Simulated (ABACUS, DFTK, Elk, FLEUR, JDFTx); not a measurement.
## Fitting the PBEsol energy curve of GaN

The structure is cubic, space group F-43m (No. 216). The conventional cell has a = 4.507 Å, b = 4.507 Å, c = 4.507 Å, α = 90.00°, β = 90.00°, γ = 90.00°. Ga (site symmetry -43m) has 4 N at 1.95 Å as nearest neighbours. N (site symmetry -43m) has 4 Ga at 1.95 Å as nearest neighbours.

The cell is a database's computed one, not the measured one.

The cell was scaled at fixed shape and fractions and run with Elk, all-electron APW+lo, large basis; PBEsol, k mesh 10 × 10 × 10 on the cell of 2 atoms, fermi-dirac occupations of 0.05 eV, no spin polarisation, no spin-orbit coupling. Energies are those that the program minimises, any entropy of the smearing included.

```csv
V (Å³/atom),energy over the lowest row (meV/atom)
10.7572,22.33
10.9861,8.57
11.2150,?
11.4439,0.00
11.6728,3.92
11.9016,12.55
12.1305,25.42
```

Fit the third-order Birch-Murnaghan form, give V0, B0 and B′, and predict the energy left open.

With y = (V0/V)^(2/3), E = E0 + (9 V0 B0/16) [(y - 1)³ B′ + (y - 1)² (6 - 4y)]. Least squares through the rows shown give V0 = 11.3847 Å³/atom, E0 = -0.18 meV, B0 = 188.2 GPa (1 eV/Å³ = 160.218 GPa) and B′ = 4.41, with a largest miss of 0.01 meV. At V = 11.2150 the form with these constants gives 1.35 meV; the run gave 1.35 meV an atom. Other set-ups at this level, from all their volumes (Å³/atom, GPa): ABACUS, PseudoDojo NC SR 0.4.1 PBEsol standard, plane waves: V0 11.388, B0 187.8; DFTK, PseudoDojo SR PBEsol 0.4.1 standard (PBEsol): V0 11.389, B0 187.7; FLEUR, all-electron, FLAPW: V0 11.374, B0 188.3; JDFTx, PseudoDojo-SR-PBEsol-0.4.1-standard with smoothed tails: V0 11.389, B0 187.7.

Wall-clock times with 2 atoms in the input, where recorded: PBEsol equation of state in Elk, 17 min on 2 threads, on Intel Xeon 6975P-C (Granite Rapids). The hosts were shared, so the times are rough.
